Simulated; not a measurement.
RbH under changes of volume

One of the cells (27.503 Å³/atom); the others are scaled copies at fixed shape and fractional positions:

```
CELL_PARAMETERS angstrom
0.00000 3.01850 3.01850
3.01850 0.00000 3.01850
3.01850 3.01850 0.00000
ATOMIC_POSITIONS crystal
Rb 0.00000 0.00000 0.00000
H 0.50000 0.50000 0.50000
```

| Property | Result |
| --- | --- |
| Program | unnamed code |
| Functional | PBEsol |
| Potentials or basis | all-electron LAPW, scalar-relativistic |
| Cutoff | 108 eV (chosen from the basis error) |
| Basis error allowed | 0.001 eV/atom |
| k mesh | 8 × 8 × 8 |
| Occupations | fermi-dirac, width 0.05 eV |
| Spin | no spin polarisation |

```csv
volume (Å³/atom),energy over the lowest point (meV/atom),pressure (GPa),gap on the mesh (eV)
25.852,0.00,0.1,2.69
26.402,0.17,-0.2,2.70
26.953,?,?,?
27.503,2.95,-0.6,2.73
28.053,5.41,-0.8,2.74
28.603,8.48,-1.0,2.75
29.153,12.11,-1.1,2.76
```

Q: What does the run at 26.953 Å³/atom give?

A: Energy over the lowest point 1.18 meV/atom; pressure -0.4 GPa; gap on the mesh 2.72 eV.

Worked out: A Birch-Murnaghan fit of order 3 (a polynomial in V^(-2/3)) to the other rows has its minimum at 26.02 Å³/atom with B0 = V·E''(V) = 12.5 GPa and B' = 3.9. It gives 1.18 meV/atom at 26.953 Å³/atom, against the run's 1.18, and -dE/dV = -0.4 GPa, against -0.4. A straight line through the other rows of the gap, of slope 0.598 eV per unit of ln V (its deformation potential), gives 2.71 eV, against the run's 2.72.

Energies are extrapolated to zero smearing.

A mesh can miss the band edges. Spin-orbit coupling on Rb is left out.

Timing: 7 timed runs behind this (PBEsol single point; inputs of 2 atoms) needed 1.9 to 2.1 s of wall time each (median 2 s), on one thread of AMD EPYC 7R43 (Zen 3). Launch command: `dft run input.yaml --threads 1 --pin off --max-ram 3072MiB --backend cpu --events-out ev --progress --plain --runs-dir out`. The hosts were shared, and the program was a development build.
